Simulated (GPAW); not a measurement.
MgSe:

```
Se Mg
1.0
     0.00000    2.72550    2.72550
     2.72550    0.00000    2.72550
     2.72550    2.72550    0.00000
Se Mg
1 1
Cartesian
  2.7255 2.7255 2.7255
  0.0000 0.0000 0.0000
```

| Property | Result |
| --- | --- |
| Program | GPAW 26.7.0 |
| Task | relaxation of cell and atoms |
| Functional | PBEsol |
| Dispersion | D3(BJ)+ATM |
| Potentials or basis | PAW data sets generated in the run's folder for this functional |
| Cutoff | 800 eV |
| Basis | pw |
| k mesh | 8 × 8 × 8 |
| Occupations | fermi-dirac, width 0.05 eV |
| Spin | no spin polarisation |

At the start: pressure -2.3 GPa; volume 20.25 Å³/atom.

**Question.** How do energy, volume and symmetry change on relaxing?

**Answer.** Over 3 steps the energy falls by 5.1 meV/atom and the volume is 19.53 Å³/atom (-3.5 %); space group Fm-3m (No. 225, to 0.05 Å).

Step by step:
| step | energy change (eV) | largest force (eV/Å) | pressure (GPa) | volume (Å³) |
| --- | --- | --- | --- | --- |
| 1 | 0.0000 | 0.0000 | -2.28 | 40.49 |
| 2 | -0.0033 | 0.0000 | -1.90 | 40.24 |
| 3 | -0.0101 | 0.0000 | 0.08 | 39.06 |

Final structure:
```
Se Mg
1.0
     0.00000    2.69302    2.69302
     2.69302    0.00000    2.69302
     2.69302    2.69302    0.00000
Se Mg
1 1
Direct
  0.50000 0.50000 0.50000
  0.00000 0.00000 0.00000
```

Caveat: the real-space grid changes only in steps as the cell moves.

The GPAW run behind this (2 atoms in its input) took 32 s (wall time) on one thread of Intel Xeon 6975P-C (Granite Rapids). The host was shared with other jobs.
